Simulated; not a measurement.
Runs of the program on AgBr. It takes space group Fm-3m (No. 225, cubic). The conventional cell has a = 5.740 Å, b = 5.740 Å, c = 5.740 Å, α = 90.00°, β = 90.00°, γ = 90.00°. Ag (site symmetry m-3m) is surrounded by 6 Br at 2.87 Å. Br (site symmetry m-3m) has 6 Ag at 2.87 Å as nearest neighbours.

```tsv
task	level	potentials or basis	spin	U	cell	k mesh	cutoff (eV)	smearing	hubbard projectors	double counting	other keys	gap on the mesh (eV)	pressure (GPa)
electric field gradients	r2SCAN+D3(BJ)	built-in PAW	SOC, no magnetisation	-	as given	8 × 8 × 8	500	fermi-dirac 0.01 eV	-	-	-	1.21	-0.1
relaxation of cell and atoms	HSE03	built-in PAW	SOC, no magnetisation	-	relaxed	5 × 5 × 5	420	cold 0.15 eV	-	-	hamiltonian.pseudopotentials = kind paw_fr; …	(a)	0.0
single point	r2SCAN+U	PseudoDojo standard (PBE files)	SOC, no magnetisation	Ag d U = 4 eV	as given	8 × 8 × 8	1116	fermi-dirac 0.1 eV	all-electron-ortho-atomic	fll (the default)	scf.occupations.method = fermi_dirac; scf.occupations.width = 0.1	1.66	1.1
single point	LDA	JTH PAW LDA	off	-	cell strained at random at fixed volume	8 × 8 × 8	1380	fermi-dirac 0.025 eV	-	-	-	0.29	-4.2
Wannier functions	BLYP	PseudoDojo standard (PBE files)	SOC, no magnetisation	-	as given	8 × 8 × 8	1116	fixed	-	-	-	(b)	-
```

Question: Fill in the values left out.

Answer: (a) 1.85; (b) 0.64.

Caveats: the PAW data sets come from PBE, with cores solved anew for the run's functional, which leaves a small shift of forces and pressure (some runs); the potentials were made for another functional, which shifts forces and pressure (some runs); the dispersion damping was fitted for another functional or another form of the correction (some runs); the magnetic or orbital state may not be the lowest (some runs); odd divisions of the mesh miss points on the zone boundary, where band edges often lie, so the gap on the mesh can be too wide (some runs); the plane-wave basis is chosen anew once the cell has moved, so the energies of steps on either side of that aren't comparable (some runs); the meta-GGA runs on potentials made for a GGA (some runs).

A k mesh can miss the band edges, and rows without SOC leave out spin-orbit coupling on Ag, Br.

The runs don't all hold the same shells in valence.

Runs at the PBE level aren't shown here.

Timing: 5 timed runs behind this (inputs of 2 atoms) needed 13 s to 5.9 min of wall time each (median 63 s), on one thread of Intel Xeon Platinum 8375C (Ice Lake). For example: LDA single point, 28 s; r2SCAN+U single point with spin-orbit coupling, 63 s; HSE03 cell relaxation, 5.9 min. Launch command: `dft run input.yaml --threads 1 --pin off --max-ram 2560MiB --backend cpu --events-out ev --progress --plain --runs-dir out`. The times give a sense of scale, and aren't a controlled comparison. The hosts were shared with other jobs. The program was a development build.
